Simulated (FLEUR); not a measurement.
Si:

```xyz
4
Lattice="3.8313 0.0000 0.0000 -1.9157 3.3180 0.0000 0.0000 0.0000 6.3326" Properties=species:S:1:pos:R:3 pbc="T T T"
Si    1.9157    1.1060    5.9336
Si    0.0000    2.2120    2.7673
Si    1.9157    1.1060    3.5653
Si    0.0000    2.2120    0.3990
```

This isn't the form of Si at room conditions, which is diamond.

```yaml
Program: FLEUR MaX-R8.1 (later development tree)
Task: single point
Functional: PBEsol
Potentials_or_basis: all-electron
Basis: FLAPW
Kmax: 4.9 1/bohr
k_mesh: 8 × 8 × 4
Occupations: fermi-dirac, width 0.05 eV
Spin: no spin polarisation
Gmax: 15.2 1/bohr
Muffin-tin_radii: Si 2.0 bohr
lmax: Si 8
lnonsphr: Si 8
Local_orbitals_a_species: Si 4
Max_iterations: 60
Mixing_factor: 0.05
Mixer: Anderson
Mixer_history: 15
```

On this cell: largest force 0.009 eV/Å; band gap on the k mesh 0.31 eV, indirect (least direct gap 0.95 eV).

The same run follows on a disturbed copy (atoms moved at random, drawn with an rms of 0.05 Å):

```xyz
4
Lattice="3.8313 0.0000 0.0000 -1.9157 3.3180 0.0000 0.0000 0.0000 6.3326" Properties=species:S:1:pos:R:3 pbc="T T T"
Si    1.8986    1.1073    5.9547
Si    0.0205    2.1855    2.7503
Si    1.9220    1.1461    3.5601
Si   -0.0362    2.1481    0.3725
```

**Question.** What changes?

**Answer.** The energy moves by +16.9 meV/atom; largest force 0.969 eV/Å; band gap on the k mesh none (metal or under the smearing width).

Forces in eV/Å, atoms in the order of the input:
```
Si  -0.278 -0.763 -0.528
Si  -0.229  0.712  0.005
Si   0.187 -0.751  0.128
Si   0.320  0.802  0.396
```

Time and hardware: of two timed runs behind this (PBEsol single point; inputs of 4 atoms), the shorter took 79 s of wall time and the longer 19 min, on 4 MPI ranks of Arm Neoverse V1. Launch command: `inpgen -f crystal.txt -profile fastHighL; mpirun -n 4 fleur_MPI -pe_per_kpt 1`. The hosts were shared, so the times are rough.
